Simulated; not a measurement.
What moves the field gradients of BI3?

Cell of run 1: a COD entry, taken as it stands.

Space group P6_3/m (No. 176); a = 6.9909, c = 7.3642 Å, γ = 120.00°.

```csv
site,Wyckoff,site symmetry,x,y,z
B,2c,-6..,0.3333,0.6667,0.2500
I,6h,m..,0.0393,0.3570,0.2500
```

One atom of each set is listed.

Relaxed positions (PBE, cell held):

B (0.3333, 0.6667, 0.2500)
I (0.0398, 0.3536, 0.2500)

All runs are DFT with the program (plane waves and PAW, scalar-relativistic unless spin–orbit coupling is named, Γ-centred meshes, Fermi–Dirac smearing where given) in this cell.

Run 1: PBE, atoms as given; 420 eV, 5×5×4 k-points, smearing 0.02 eV.
Run 2: PBE, atoms relaxed; 420 eV, 5×5×4 k-points, smearing 0.02 eV.
Run 3: r2SCAN, at the relaxed atoms; 500 eV, 5×5×4 k-points, smearing 0.02 eV.
Run 4: PBE with spin–orbit coupling, at the relaxed atoms; 420 eV, 5×5×4 k-points, smearing 0.02 eV.
Run 5: LDA, at the relaxed atoms; 420 eV, 5×5×4 k-points, smearing 0.02 eV.

```json
{"run": "1", "B V_zz (η)": "2.00 (0.00)", "I V_zz (η)": "69.3 (0.51)"}
{"run": "2", "B V_zz (η)": "2.00 (0.00)", "I V_zz (η)": "70.4 (0.49)"}
{"run": "3", "B V_zz (η)": "?", "I V_zz (η)": "?"}
{"run": "4", "B V_zz (η)": "1.94 (0.00)", "I V_zz (η)": "69.8 (0.48)"}
{"run": "5", "B V_zz (η)": "2.00 (0.00)", "I V_zz (η)": "68.9 (0.50)"}
```

V_zz in 10²¹ V/m².

**Question.** Estimate the row of run 3.

**Answer.** B: 2.15 (0.00); I: 70.4 (0.47). It lies nearest to run 2, from whose tensors on these sites it differs by 0.52 at most (largest principal value of the difference, on I). Taken one at a time, the positions of the atoms (as given or relaxed) move the tensors on these sites by up to 2.03 (largest principal value of the change, on I), the functional (between the two that differ most) by 1.49 (I), spin–orbit coupling by 0.65 (I).

With these PAW files V_zz is typically within 2 to 3 % of all-electron values, but misses above 10 % occur on I. In run 5 the atoms aren't at the calculated equilibrium (largest force 0.27 eV/Å).

Cost: 5 timed runs behind this (inputs of 8 atoms) took 6.3 to 39 s of wall time each (median 12 s), on 4 threads of Intel Xeon Platinum 8375C (Ice Lake). Launch command: `dft run input.yaml --threads 4 --pin off --max-ram 10240MiB --backend cpu --events-out ev --progress --plain --runs-dir out`. The hosts were shared, so the times are rough. The program was a development build.
